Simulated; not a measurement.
Crystal: YSb.

```xyz
2
Lattice="0.0000 3.0950 3.0950 3.0950 0.0000 3.0950 3.0950 3.0950 0.0000" Properties=species:S:1:pos:R:3 pbc="T T T"
Sb    0.0000    0.0000    0.0000
Y     3.0950    3.0950    3.0950
```

* Program: an electronic-structure code
* Task: relaxation of cell and atoms
* Functional: RPBE
* Potentials or basis: all-electron LAPW, scalar-relativistic
* Basis error allowed: 0.001 eV/atom
* k mesh: 8 × 8 × 8
* Occupations: fermi-dirac, width 0.05 eV
* Spin: no spin polarisation

At the start: volume 29.65 Å³/atom.

Where does the relaxation end?

Over 5 steps the energy falls by 6.8 meV/atom and the volume is 30.71 Å³/atom (+3.6 %); space group Fm-3m (No. 225, to 0.05 Å).

Step by step:
```
step  energy change (eV)  largest force (eV/Å)  volume (Å³)
   1              0.0000                0.0000        59.29
   2             -0.0070                0.0000        62.97
   3             -0.0136                0.0000        61.50
   4             -0.0136                0.0000        61.42
   5             -0.0136                0.0000        61.42
```

Final structure:
```cif
data_structure
_symmetry_space_group_name_H-M 'P 1'
_symmetry_Int_Tables_number 1
_cell_length_a 4.4286
_cell_length_b 4.4286
_cell_length_c 4.4286
_cell_angle_alpha 60.000
_cell_angle_beta 60.000
_cell_angle_gamma 60.000
_cell_volume 61.42
loop_
_atom_site_label
_atom_site_type_symbol
_atom_site_fract_x
_atom_site_fract_y
_atom_site_fract_z
_atom_site_occupancy
Sb1 Sb 0.00000 0.00000 0.00000 1
Y1 Y 0.50000 0.50000 0.50000 1
```

Timing: the RPBE cell relaxation behind this (2 atoms in its input) needed 8.3 s (wall time) on one thread of AMD EPYC 9R45 (Zen 5), with a peak memory of 0.37 GiB. Command: `dft run input.yaml --threads 1 --pin off --max-ram 3072MiB --backend cpu --events-out ev --progress --plain --runs-dir out`. The host was shared, so the time is rough. The program was a development build.
